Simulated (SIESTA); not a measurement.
# ZrS under changes of volume

One of the cells (18.450 Å³/atom); the others are scaled copies at fixed shape and fractional positions:

```xyz
2
Lattice="0.0000 2.6424 2.6424 2.6424 0.0000 2.6424 2.6424 2.6424 0.0000" Properties=species:S:1:pos:R:3 pbc="T T T"
Zr    0.0000    0.0000    0.0000
S     2.6424    2.6424    2.6424
```

| Quantity | Value |
| --- | --- |
| Program | SIESTA 5.4.2 |
| Functional | PBE |
| Potentials or basis | PseudoDojo 0.4 standard (PBE files) |
| Basis | DZP (energy shift 0.002 Ry) |
| Grid cutoff | 800 Ry |
| Energy shift | 0.002 Ry |
| k mesh | 9 × 9 × 9 |
| Occupations | fermi-dirac, width 0.05 eV |
| Spin | no spin polarisation |

```tsv
volume (Å³/atom)	energy over the lowest point (meV/atom)	pressure (GPa)
17.003	32.85	10.2
17.364	14.13	6.6
17.726	2.93	3.5
18.450	0.00	-1.9
18.811	?	?
19.173	18.84	-6.2
```

Problem. What does the run at 18.811 Å³/atom give?

Solution. Energy over the lowest point 6.98 meV/atom; pressure -4.2 GPa.

Worked out: A Birch-Murnaghan fit of order 3 (a polynomial in V^(-2/3)) to the other rows has its minimum at 18.17 Å³/atom with B0 = V·E''(V) = 131 GPa and B' = 4.5. It gives 6.98 meV/atom at 18.811 Å³/atom, against the run's 6.98, and -dE/dV = -4.2 GPa, against -4.2.

Energies are extrapolated to zero smearing.

Caveats: semicore shells carry a single zeta, which can move pressures by several GPa and volumes by a few percent; the basis of atomic orbitals isn't converged, which shifts pressures, moduli and gaps.

Run times: 6 timed runs behind this (PBE single point; inputs of 2 atoms) took 40 to 48 s of wall time each (median 44 s), on one thread of Arm Neoverse V2. Launch command of the longest: `siesta < ZrS.fdf > ZrS.out 2>&1`. The hosts were shared with other jobs.
